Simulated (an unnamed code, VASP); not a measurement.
## HgTe (Coloradoite), level by level in two programs

```
CELL_PARAMETERS angstrom
0.00000 3.27755 3.27755
3.27755 0.00000 3.27755
3.27755 3.27755 0.00000
ATOMIC_POSITIONS crystal
Hg 0.00000 0.00000 0.00000
Te 0.75000 0.75000 0.75000
```

Single points on this cell with VASP 6.6.1 and the unnamed code. Each row is one pair of runs. Alike in all rows: spin: off; k mesh: 7 × 7 × 7; smearing: fermi-dirac, width 0.05 eV; VASP's potentials, cutoff: VASP PAW PBE potentials, release 64 (Hg, Te), 520 eV.

```csv
level,"unnamed code's potentials, cutoff","gap on the k mesh at the Fermi level (eV), VASP","gap on the k mesh at the Fermi level (eV), the unnamed code","pressure (GPa), VASP","pressure (GPa), the unnamed code"
PBE+D4,"unnamed-code PAW, 420 eV",none,none,-0.2,-0.2
revPBE,"unnamed-code PAW, 420 eV",none,none,2.9,2.9
BLYP+D3(BJ),"unnamed-code PAW, 420 eV",none,none,0.5,0.2
r2SCAN,"unnamed-code PAW, 500 eV",none,none,0.4,0.4
```

Pressure (GPa): the two programs differ by at most 0.27.

A gap of «none» marks a metal or a gap that the smearing closes.

Caveats: pairwise dispersion overbinds metals, which lowers pressure and volume (some rows); the PAW data sets were made with another functional, which shifts forces and pressure a little (VASP); the PAW data sets come from PBE, with cores solved anew for the run's functional, which leaves a small shift of forces and pressure (unnamed code).

Wall times: PBE+D4 single point in the unnamed code, 1.8 s on 2 threads. Between them, the runs used 1 to 2 threads of various AMD EPYC, Arm Neoverse and Intel Xeon processors. Each time covers all that its run computed. The hosts were shared with other jobs. The unnamed code was a development build.
